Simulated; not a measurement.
**33S quadrupole couplings across 7 crystals**

Computed with an electronic-structure code: DFT, PBE, plane waves and PAW, scalar-relativistic, 420 eV cutoff. Q = -69.40 mb (Pyykkö 2018), I = 3/2. The cells come from the COD and the Materials Project (computed, not necessarily observed phases), with the atoms as given or relaxed (PBE, cell held). Calculated pressures reach 2 GPa in size and forces 0.4 eV/Å in them. Spin–orbit coupling is left out, which moves gradients at and beside heavy atoms (Cs, Hg, Pb) by some per cent and at some sites by far more. At most two sites a crystal are listed; metals, magnetic cells and gradients under 0.03 × 10²¹ V/m² (0.12 where the gap is under 1 eV) that symmetry doesn't force to zero are left out, and those under about 0.1 are uncertain even in sign.

| crystal | space group | first shell of S | C_Q (MHz) | η |
| --- | --- | --- | --- | --- |
| AsS2 | P2_1 | 2 As at 2.25–2.31 Å, angle 90° | 29.7 | 0.46 |
| AsS2 | P2_1 | 1 S at 2.04 Å, 1 As at 2.31 Å, angle 110° | 37.0 | 0.80 |
| Ga4SnS7 | Pc | 2 Ga at 2.26–2.28 Å, angle 105°; also 1 Sn at 2.98 Å | -13.4 | 0.95 |
| SrCdSiS4 | Ama2 | 1 Si at 2.16 Å, 1 Cd at 2.47 Å, angle 105°; also 2 Sr at 3.01 Å | -16.3 | 0.96 |
| SrCdSiS4 | Ama2 | 1 Si at 2.12 Å, 1 Cd at 2.64 Å, angle 110°; also 2 Sr at 3.12 Å, 1 Cd at 3.38 Å | -16.9 | 0.57 |
| Cs3Ag9Sb4S12 | I-4 | 1 Sb at 2.47 Å, 2 Ag at 2.54–2.56 Å; also 1 Ag at 3.19 Å | -17.1 | 0.91 |
| Ga4SnS7 | Pc | 3 Ga at 2.33–2.34 Å | 13.7 | 0.08 |
| Cs3Ag9Sb4S12 | I-4 | 1 Sb at 2.50 Å, 3 Ag at 2.56–2.82 Å; also 1 Ag at 3.35 Å | -13.9 | 0.33 |
| Li4HgGe2S7 | Cc | 1 Ge at 2.24 Å, 2 Li at 2.38–2.40 Å, 1 Hg at 2.55 Å | -23.1 | 0.96 |
| Li4HgGe2S7 | Cc | 1 Ge at 2.19 Å, 3 Li at 2.37–2.39 Å | -30.3 | 0.02 |
| SrLiSbS3 | P2_1/c | 1 Sb at 2.46 Å, 2 Li at 2.59–2.64 Å, 1 Sr at 3.01 Å; also 2 Sb at 3.46–3.51 Å | -23.2 | 0.10 |
| SrLiSbS3 | P2_1/c | 1 Sb at 2.53 Å, 1 Li at 2.56 Å, 3 Sr at 2.95–3.00 Å; also 1 Li at 3.45 Å | -20.1 | 0.05 |
| PbS | Fm-3m | 6 Pb at 2.97 Å | ? | ? |

**Question.** Estimate the withheld values.

**Answer.** PbS (6 Pb at 2.97 Å): C_Q = 0 MHz, η = –.

By the number of first neighbours, |C_Q| spans 13 to 37 MHz with 2, 14 to 17 MHz with 3, 14 to 30 MHz with 4.

Where η is near 1 the sign of C_Q means little.

The crystals are a selection from a larger pool of database entries, not a random sample of it.

Run times: 7 timed runs behind this (inputs of 2 to 28 atoms) took 3.6 s to 16 min of wall time each (median 5.8 min), on 1 to 2 threads of various Arm Neoverse and Intel Xeon processors. Launch command of the longest: `dft run input.yaml --threads 2 --pin off --max-ram 5120MiB --backend cpu --events-out ev --progress --plain --runs-dir out`. The hosts were shared, so the times are rough. The program was a development build.
